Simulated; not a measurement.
**Equation of state of MnV**

```
Mn V
1.0
     2.90000    0.00000    0.00000
     0.00000    2.90000    0.00000
     0.00000    0.00000    2.90000
Mn V
1 1
Direct
  0.00000 0.00000 0.00000
  0.50000 0.50000 0.50000
```

The cell comes from COD entry 1522977, which wasn't checked; take it as a given geometry.

Methods: DFT, PBE, all-electron LAPW, scalar-relativistic; DFT, PBE, PAW with the program's default frozen-core files, scalar-relativistic.

For LAPW: a Γ-centred 11×11×11 k mesh, Fermi–Dirac smearing of 0.05 eV, basis error target 1 meV/atom, spin-polarised from start moments Mn1 4, V2 1.5 μB (the moments died away, and the run ended non-magnetic). PAW takes a cutoff of 420 eV at this cell. The runs share mesh, smearing and spin set-up. Plane-wave (PAW) pressures include the program's estimate of the Pulay term.

The cell above is scaled evenly, with fractional coordinates and shape held.

| V/V(cell) | V (Å³/atom) | P, LAPW (GPa) | P, PAW (GPa) | free energy over the lowest listed, PAW (meV/atom) |
| --- | --- | --- | --- | --- |
| 0.9500 | 11.585 | 5.39 | 5.44 | 4.0 |
| 0.9750 | 11.890 | -1.14 | -1.08 | 0.0 |
| 1.0000 | 12.194 | -6.84 | -6.78 | 7.6 |
| 1.0250 | 12.499 | -11.82 | -11.76 | 25.4 |
| 1.0500 | 12.804 | -16.16 | -16.11 | 52.0 |

(1) What do Birch–Murnaghan fits to the pressures give?

Answers

(1) LAPW: V0 = 11.83 Å³/atom, B0 = 242 GPa, B0′ = 4.3; PAW: V0 = 11.84 Å³/atom, B0 = 242 GPa, B0′ = 4.3.

Cost: 10 timed runs behind this (inputs of 2 atoms) needed 8 to 45 s of wall time each (median 28 s), on one thread (processor not recorded). The program was a development build.
